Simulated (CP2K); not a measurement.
# NbC (Niobocarbide): band structure with PBE

The system is NbC (Niobocarbide).

```
CELL_PARAMETERS angstrom
3.16013 0.00000 0.00000
1.58007 2.73675 0.00000
1.58007 0.91225 2.58024
ATOMIC_POSITIONS crystal
Nb 0.00000 0.00000 0.00000
C 0.50000 0.50000 0.50000
```

```
Program                                : CP2K 2026.2
Task                                   : band structure
Functional                             : PBE
Potentials or basis                    : POTENTIAL_UZH Nb GTH-PBE-q13, C GTH-PBE-q4; TZVP-MOLOPT-PBE-GTH basis
Density cutoff                         : 6123 eV
k mesh                                 : 10 × 10 × 10
Occupations                            : fermi-dirac, width 0.05 eV
Spin                                   : no spin polarisation
SCF solver                             : diagonalisation with k points
Quickstep method                       : GPW
EPS_DEFAULT                            : 1.0E-9
EPS_SCF                                : 1.0E-6
MAX_SCF                                : 100
SCF_GUESS                              : ATOMIC
k points reduced by the point group    : yes
Mesh centred on Gamma                  : yes
CHOLESKY                               : OFF
EPS_EIGVAL                             : 1.0E-7
MIXING METHOD                          : BROYDEN_MIXING
MIXING ALPHA                           : 0.4
NBUFFER                                : 8
NGRIDS                                 : 5
Basis sets                             : Nb TZVP-MOLOPT-PBE-GTH-q13, C TZVP-MOLOPT-PBE-GTH-q4
Potentials                             : Nb GTH-PBE-q13 of POTENTIAL_UZH, C GTH-PBE-q4 of POTENTIAL_UZH
ADDED_MOS                              : [13]
Points a segment of the path (NPOINTS) : 6
Bands added on the path                : 4
REL_CUTOFF (Ry)                        : 60 Ry
MIXING BETA (1/bohr)                   : 1.5 1/bohr
CUTOFF of the grids                    : 450 Ry
```

```yaml
Pressure: 5.8 GPa
Band_gap_on_the_k_mesh: none (metal or under the smearing width)
Mulliken_charges: Nb +0.24; C -0.24 e
```

Levels at the corners of the path, in eV from the Fermi level:
| point | band 4 | band 5 | band 6 | band 7 | band 8 | band 9 | band 10 | band 11 | band 12 | band 13 |
| --- | --- | --- | --- | --- | --- | --- | --- | --- | --- | --- |
| Γ | -31.40 | -13.37 | -1.28 | -1.28 | -1.28 | -0.16 | -0.16 | -0.16 | 0.42 | 0.42 |
| X | -31.70 | -12.10 | -4.18 | -3.71 | -1.22 | -1.22 | 2.09 | 3.32 | 3.32 | 6.65 |
| W | -31.72 | -11.26 | -4.62 | -4.30 | -4.30 | 1.63 | 1.63 | 3.33 | 5.38 | 5.58 |
| K | -31.62 | -11.35 | -5.11 | -4.11 | -3.46 | -0.25 | 2.57 | 3.53 | 5.76 | 6.05 |
| Γ | -31.40 | -13.37 | -1.28 | -1.28 | -1.28 | -0.16 | -0.16 | -0.16 | 0.42 | 0.42 |
| L | -31.48 | -9.66 | -7.54 | -5.12 | -5.12 | 2.22 | 2.22 | 3.68 | 6.66 | 9.15 |
| U | -31.62 | -11.35 | -5.11 | -4.11 | -3.46 | -0.25 | 2.57 | 3.53 | 5.76 | 6.05 |
| W | -31.72 | -11.26 | -4.62 | -4.30 | -4.30 | 1.63 | 1.63 | 3.33 | 5.38 | 5.58 |
| L | -31.48 | -9.66 | -7.54 | -5.12 | -5.12 | 2.22 | 2.22 | 3.68 | 6.66 | 9.15 |
| K | -31.62 | -11.35 | -5.11 | -4.11 | -3.46 | -0.25 | 2.57 | 3.53 | 5.76 | 6.05 |
| U | -31.62 | -11.35 | -5.11 | -4.11 | -3.46 | -0.25 | 2.57 | 3.53 | 5.76 | 6.05 |
| X | -31.70 | -12.10 | -4.18 | -3.71 | -1.22 | -1.22 | 2.09 | 3.32 | 3.32 | 6.65 |

Run time: 120 s on 2 threads of Arm Neoverse N1 (shared host), peak memory 0.31 GiB.

Caveat: Mulliken charges move with the basis; the basis of atomic orbitals isn't converged, which shifts pressures, moduli and gaps.
